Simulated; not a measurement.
Method: DFT PBE, scalar-relativistic, plane waves, PAW.

Structure of Sc6FeTe2:

```
Sc Fe Te
1.0
     7.72007    0.00000    0.00000
    -3.86004    6.68578    0.00000
     0.00000    0.00000    3.79748
Sc Fe Te
6 1 2
Cartesian
  1.7970 0.0000 1.8987
  2.9616 5.1296 1.8987
  -0.8985 1.5562 1.8987
  4.7566 0.0000 0.0000
  1.4817 2.5664 0.0000
  -2.3783 4.1194 0.0000
  0.0000 0.0000 0.0000
  0.0000 4.4572 1.8987
  3.8600 2.2286 1.8987
```

Plane waves to 420 eV, a k mesh through Γ of 6×6×10 on the computed 9-atom cell and Gaussian smearing (0.10 eV); no spin polarisation.

Levels along Γ–M–K–Γ–A–L–H–A | L–M | H–K, in eV from the Fermi level, sorted by energy at each point. Points in fractions of the primitive reciprocal vectors: Γ (0.000 0.000 0.000), M (0.500 0.000 0.000), K (0.333 0.333 0.000), A (0.000 0.000 0.500), L (0.500 0.000 0.500), H (0.333 0.333 0.500).
```
point k (1/Å, with 2π) band 54  band 55  band 56  band 57  band 58  band 59  band 60
    Γ             0.000    -1.31    -1.08     0.21     0.21     0.84     0.90     0.90
    -             0.067    -1.31    -1.07     0.16     0.18     0.81     0.90     0.93
    -             0.134    -1.31    -1.02     0.04     0.08     0.75     0.89     0.97
    -             0.201    -1.31    -0.95    -0.10    -0.04     0.69     0.88     1.02
    -             0.269    -1.30    -0.87    -0.24    -0.16     0.65     0.86     1.05
    -             0.336    -1.30    -0.78    -0.37    -0.26     0.62     0.85     1.03
    -             0.403    -1.30    -0.71    -0.46    -0.34     0.61     0.83     1.03
    M             0.470    -1.30    -0.68    -0.48    -0.38     0.60     0.83     1.07
    -             0.509    -1.30    -0.70    -0.47    -0.37     0.61     0.83     1.06
    -             0.547    -1.30    -0.75    -0.43    -0.37     0.62     0.84     1.04
    -             0.586    -1.30    -0.81    -0.40    -0.36     0.64     0.84     1.01
    -             0.625    -1.29    -0.88    -0.37    -0.35     0.66     0.85     0.98
    -             0.664    -1.28    -0.94    -0.35    -0.35     0.68     0.86     0.95
    -             0.702    -1.28    -0.99    -0.34    -0.34     0.69     0.87     0.94
    K             0.741    -1.30    -1.00    -0.34    -0.34     0.70     0.87     0.93
    -             0.819    -1.25    -0.96    -0.35    -0.33     0.69     0.86     0.94
    -             0.896    -1.25    -0.89    -0.36    -0.30     0.66     0.84     0.97
    -             0.974    -1.30    -0.87    -0.30    -0.21     0.66     0.84     1.01
    -             1.051    -1.31    -0.93    -0.17    -0.09     0.68     0.85     1.03
    -             1.129    -1.31    -1.00     0.00     0.05     0.73     0.87     1.00
    -             1.206    -1.31    -1.06     0.15     0.17     0.80     0.89     0.94
    Γ             1.284    -1.31    -1.08     0.21     0.21     0.84     0.90     0.90
    -             1.402    -1.27    -0.97     0.16     0.16     0.79     0.86     0.86
    -             1.520    -1.13    -0.82     0.03     0.03     0.66     0.68     0.68
    -             1.638    -0.91    -0.77    -0.13    -0.13     0.46     0.46     0.48
    -             1.756    -0.64    -0.64    -0.25    -0.25     0.23     0.23     0.26
    -             1.875    -0.45    -0.45    -0.24    -0.24     0.02     0.08     0.08
    -             1.993    -0.45    -0.45    -0.21    -0.21    -0.19     0.22     0.22
    A             2.111    -0.47    -0.47    -0.28    -0.22    -0.22     0.41     0.41
    -             2.178    -0.51    -0.50    -0.28    -0.18    -0.18     0.35     0.36
    -             2.245    -0.60    -0.54    -0.28    -0.12    -0.09     0.26     0.28
    -             2.312    -0.70    -0.58    -0.29    -0.08    -0.01     0.18     0.22
    -             2.380    -0.81    -0.59    -0.30    -0.09     0.03     0.14     0.16
    -             2.447    -0.90    -0.60    -0.32    -0.16     0.01     0.12     0.19
    -             2.514    -0.97    -0.60    -0.34    -0.23    -0.02     0.12     0.21
    L             2.581    -1.00    -0.60    -0.34    -0.26    -0.03     0.13     0.21
    -             2.620    -0.99    -0.60    -0.33    -0.27    -0.03     0.12     0.21
    -             2.659    -0.97    -0.61    -0.30    -0.27    -0.03     0.12     0.19
    -             2.697    -0.93    -0.64    -0.29    -0.26    -0.04     0.11     0.17
    -             2.736    -0.90    -0.66    -0.30    -0.20    -0.05     0.10     0.14
    -             2.775    -0.86    -0.70    -0.32    -0.14    -0.06     0.08     0.10
    -             2.813    -0.82    -0.74    -0.33    -0.09    -0.06     0.06     0.07
    H             2.852    -0.78    -0.78    -0.33    -0.07    -0.06     0.05     0.05
    -             2.930    -0.84    -0.71    -0.31    -0.12    -0.06     0.04     0.12
    -             3.007    -0.85    -0.67    -0.23    -0.20    -0.04     0.04     0.17
    -             3.085    -0.81    -0.64    -0.26    -0.11    -0.03     0.08     0.20
    -             3.162    -0.73    -0.61    -0.28    -0.04    -0.03     0.14     0.20
    -             3.240    -0.62    -0.56    -0.28    -0.10    -0.07     0.23     0.26
    -             3.317    -0.52    -0.50    -0.28    -0.17    -0.17     0.34     0.34
    A             3.395    -0.47    -0.47    -0.28    -0.22    -0.22     0.41     0.41
    L             3.395    -1.00    -0.60    -0.34    -0.26    -0.03     0.13     0.21
    -             3.513    -0.95    -0.62    -0.46    -0.11    -0.01     0.14     0.17
    -             3.631    -0.83    -0.70    -0.54    -0.04     0.06     0.16     0.25
    -             3.749    -0.85    -0.73    -0.55    -0.01     0.12     0.21     0.42
    -             3.868    -0.94    -0.61    -0.52     0.03     0.10     0.40     0.59
    -             3.986    -1.06    -0.60    -0.49    -0.11     0.29     0.65     0.71
    -             4.104    -1.19    -0.65    -0.48    -0.28     0.50     0.79     0.94
    M             4.222    -1.30    -0.68    -0.48    -0.38     0.60     0.83     1.07
    H             4.222    -0.78    -0.78    -0.33    -0.07    -0.06     0.05     0.05
    -             4.340    -0.77    -0.77    -0.40    -0.04     0.06     0.06     0.10
    -             4.458    -0.78    -0.78    -0.39     0.04     0.05     0.05     0.36
    -             4.577    -0.83    -0.83    -0.25     0.01     0.01     0.18     0.44
    -             4.695    -0.94    -0.94    -0.07    -0.07     0.00     0.36     0.55
    -             4.813    -1.07    -0.99    -0.17    -0.17     0.29     0.56     0.66
    -             4.931    -1.20    -1.00    -0.28    -0.28     0.57     0.77     0.79
    K             5.049    -1.30    -1.00    -0.34    -0.34     0.70     0.87     0.93
```

Spin-orbit coupling is left out, which matters for the bands of heavy elements. Spin polarisation was left out, and a magnetic state may lie lower.

A ferromagnetic start lost its moments in a first run, so spin was left out; other magnetic orders weren't tried.

Cost: 1 run of about 6.2 core-minutes, on Arm Neoverse V2 (shared hosts).